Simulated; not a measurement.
# BiAsO4: field gradients at two levels of theory

Cell: a structure deposited in the COD, ions relaxed with PBE at fixed cell.

```cif
data_BiAsO4
_symmetry_space_group_name_H-M 'P2_1/c'
_symmetry_Int_Tables_number 14
_cell_length_a 6.7320
_cell_length_b 7.1590
_cell_length_c 8.3017
_cell_angle_alpha 90.000
_cell_angle_beta 126.776
_cell_angle_gamma 90.000
loop_
_atom_site_label
_atom_site_type_symbol
_atom_site_symmetry_multiplicity
_atom_site_Wyckoff_symbol
_atom_site_fract_x
_atom_site_fract_y
_atom_site_fract_z
Bi Bi 4 e 0.8057 0.1389 0.7200
As As 4 e 0.3133 0.1623 0.7009
O9 O 4 e 0.1649 0.9976 0.7389
O13 O 4 e 0.1257 0.3547 0.6093
O17 O 4 e 0.3594 0.1057 0.5228
O21 O 4 e 0.6161 0.2072 0.8923
```

One atom of each set is listed.

First run. The numbers come from a DFT calculation (PBE, plane waves and PAW, scalar-relativistic, 420 eV cutoff, Γ-centred 4×3×4 k-points, Fermi–Dirac smearing 0.02 eV).

| site | V_zz (10²¹ V/m²) | η |
| --- | --- | --- |
| Bi | 2.54 | 0.66 |
| As | 5.03 | 0.86 |
| O9 | 13.32 | 0.40 |
| O13 | 11.88 | 0.60 |
| O17 | 10.90 | 0.56 |
| O21 | 12.67 | 0.53 |

Second run. The same atoms and settings, except that the functional is r2SCAN and the cutoff is 500 eV.

Task: Given the first result, estimate the second.

Result: 

| site | V_zz | η | change of V_zz |
| --- | --- | --- | --- |
| Bi | 2.51 | 0.81 | -0.03 |
| As | 5.31 | 0.88 | +0.28 |
| O9 | 13.64 | 0.37 | +0.32 |
| O13 | 12.16 | 0.57 | +0.28 |
| O17 | 11.15 | 0.53 | +0.25 |
| O21 | 13.00 | 0.49 | +0.33 |

The largest change of V_zz is on O21, from 12.67 to 13.00. The whole tensor moves most on Bi, by 0.97 along its most changed direction. In per cent, |V_zz| changes by -1 on Bi, +6 on As, +2 to +3 on O (all sites that start above 0.5).

Spin–orbit coupling is left out, which by the program's warning shifts gradients at and beside heavy atoms such as Bi by some per cent, and by up to a factor of two.
For the first run: At this cell the principal stresses reach 5 GPa in size with PBE, which can matter for small gradients.
For the second run: The largest force is 0.6 eV/Å, so the atoms aren't at the calculated equilibrium and relaxing them would move these values.

Time and hardware: of two timed runs behind this (inputs of 24 atoms), the shorter took 2.5 min of wall time and the longer 5.3 min, on one thread of Arm Neoverse V2. Launch command: `dft run input.yaml --threads 1 --pin off --max-ram 3072MiB --backend cpu --events-out ev --progress --plain --runs-dir out`. The hosts were shared, so the times are rough. The program was a development build.
